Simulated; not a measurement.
**Mn on a Sn site in SnO$_{2}$**

The calculation used DFT PBE, scalar-relativistic, plane waves, PAW. Run with 420 eV cutoff, 2×2×2 k-mesh, shifted by half a step, Gaussian smearing of 0.01 eV, collinear spin.

Host crystal, relaxed:

```
Sn O
1.0
     4.82719    0.00000    0.00000
     0.00000    4.82719    0.00000
     0.00000    0.00000    3.23815
Sn O
2 4
Direct
  0.50000 0.50000 0.50000
  0.00000 0.00000 0.00000
  0.19342 0.80658 0.50000
  0.80658 0.19342 0.50000
  0.30658 0.30658 0.00000
  0.69342 0.69342 0.00000
```

Supercell of 48 atoms, rows in host cell vectors: 1 1 -2; -1 1 2; 1 -1 2. Atoms relax at the host's cell, keeping the symmetry that the supercell leaves at the site. The cell is small, so energies carry finite-size errors of tenths of an eV. The host's Kohn–Sham gap is 0.68 eV. Atoms are taken from and returned to the elements' standard states. Charged cells are corrected for image charges with the computed static dielectric tensor (mean 13.0) and aligned with the host's potential at far atoms (alignment terms reach 0.30 eV; the program doubts the alignment in some charges, where it is up to 0.13 eV). No band-filling term is added, and the Fermi level counts from the host's valence band top.

Defect: Mn on a Sn site at (0.500, 0.500, 0.500) of the host cell.

Q: What is the formation energy of the neutral defect?

A: 0.53 eV.

Q: Does the neutral defect carry a moment, and how do its surroundings relax?

A: It changes the cell's moment by 3.00 μB. The nearest neighbours before are 6 O at 2.09 Å; after relaxation the atoms near the site are 4 O at 1.96 Å, 2 O at 1.98 Å; the largest move is 0.13 Å.

Q: Charges +1, 0, -1 were computed. Which is stable where in the gap?

A: Among the charges computed the stable one is 0 at the valence band top and stays so across the gap. In charge +1, -1 the extra carrier would gain by moving to a band edge of the host, so it isn't bound in the gap. In charge +1 the cell has partly filled bands: a level of the defect may be part filled, the carrier may sit in the host's bands, or levels may cross between the k points, so transitions that involve it are doubtful. Levels between neighbouring charges: (+1/0) -0.17 eV, (0/-1) 1.82 eV.

Time and hardware: 7 of the runs behind this (inputs of 2 to 48 atoms) took 5.1 s to 8.9 min of wall time each (median 96 s), on 1 to 10 threads of various Arm Neoverse and Intel Xeon processors (where recorded). For example: PBE single point, 5.1 s on 4 threads; PBE relaxation (3 runs), 6 to 8.9 min each on 4 threads. Launch command of the longest: `dft run input.yaml --threads 4 --pin off --max-ram 6144MiB --backend cpu --events-out ev --progress --plain --runs-dir out`. This isn't a like-for-like benchmark. Some machines were shared, so the times are rough. The program was a development build.
